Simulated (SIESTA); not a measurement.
## CsCdF3 under changes of volume

One of the cells (18.065 Å³/atom); the others are scaled copies at fixed shape and fractional positions:

```
CELL_PARAMETERS angstrom
4.48681 0.00000 0.00000
0.00000 4.48681 0.00000
0.00000 0.00000 4.48681
ATOMIC_POSITIONS crystal
Cs 0.00000 0.00000 0.00000
Cd 0.50000 0.50000 0.50000
F 0.50000 0.50000 0.00000
F 0.50000 0.00000 0.50000
F 0.00000 0.50000 0.50000
```

The cell is a database's computed one.

| Quantity | Value |
| --- | --- |
| Program | SIESTA 5.4.2 |
| Functional | LDA |
| Potentials or basis | PseudoDojo 0.4 standard (LDA files) |
| Basis | DZP (energy shift 0.003 Ry; two zetas on semicore shells; d shell added on Cs) |
| Grid cutoff | 800 Ry |
| Energy shift | 0.003 Ry |
| k mesh | 4 × 4 × 4 |
| Occupations | fermi-dirac, width 0.05 eV |
| Spin | no spin polarisation |

```csv
volume (Å³/atom),energy over the lowest point (meV/atom),pressure (GPa),gap on the mesh (eV)
16.981,0.00,-0.7,3.25
17.343,3.49,-2.3,3.20
17.704,10.05,-3.5,3.16
18.065,19.36,-4.7,3.12
18.427,31.21,-5.8,3.07
18.788,45.27,-6.7,3.03
19.149,?,?,?
```

Task: What does the run at 19.149 Å³/atom give?

Result: Energy over the lowest point 61.24 meV/atom; pressure -7.5 GPa; gap on the mesh 2.99 eV.

Worked out: A Birch-Murnaghan fit of order 3 (a polynomial in V^(-2/3)) to the other rows has its minimum at 16.79 Å³/atom, just outside them, with B0 = V·E''(V) = 74 GPa and B' = 3.9. It gives 61.36 meV/atom at 19.149 Å³/atom, against the run's 61.24, and -dE/dV = -7.6 GPa, against -7.5. A straight line through the other rows of the gap, of slope -2.16 eV per unit of ln V, extrapolates to 2.99 eV, against the run's 2.99.

Energies are extrapolated to zero smearing.

Caveats: spin-orbit coupling is left out, which moves the levels of the heavy elements; the basis of atomic orbitals isn't converged, which shifts pressures, moduli and gaps.

A mesh can miss the band edges.

Timing: 7 timed runs behind this (LDA single point; inputs of 5 atoms) took 41 to 48 s of wall time each (median 47 s), on one thread of AMD EPYC 9R45 (Zen 5). Launch command of the longest: `siesta CsCdF3.fdf > CsCdF3.out 2>&1`. The hosts were shared with other jobs.
